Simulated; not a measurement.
Input and command of a plane-wave DFT calculation:

```yaml
crystal:
  lattice:
    - [3.6180878815, 0.0, 0.0]
    - [0.0, 3.6180878815, 0.0]
    - [0.0, 0.0, 3.6180878815]
  atoms:
    - { symbol: Mg, position: [0.0, 0.0, 0.0] }
    - { symbol: Tl, position: [0.5, 0.5, 0.5] }
basis:
  ecutwfc: 420
kpoints:
  mp_grid: { grid: [12, 12, 12] }
hamiltonian:
  xc: pbe
scf:
  occupations: { method: gaussian, width: 0.1 }
output:
  forces: true
  stress: true
  eigenvalues: true
```

```bash
dft run input.yaml --threads 1 --pin off --max-ram 2560MiB --backend cpu --events-out ev --progress --plain --runs-dir out
```

Processor: Arm Neoverse V1, 1 thread, on a host shared with other jobs.

Task: How long does it run, and how much memory does it take?

Result: About 3.8 s on 1 thread of Arm Neoverse V1, with other jobs on the host, peak memory 0.33 GiB. It solves 16 bands at 84 k points (the mesh reduced by the symmetry that the task leaves, which can be less than the crystal's) with about 925 plane waves, in 6 SCF iterations.
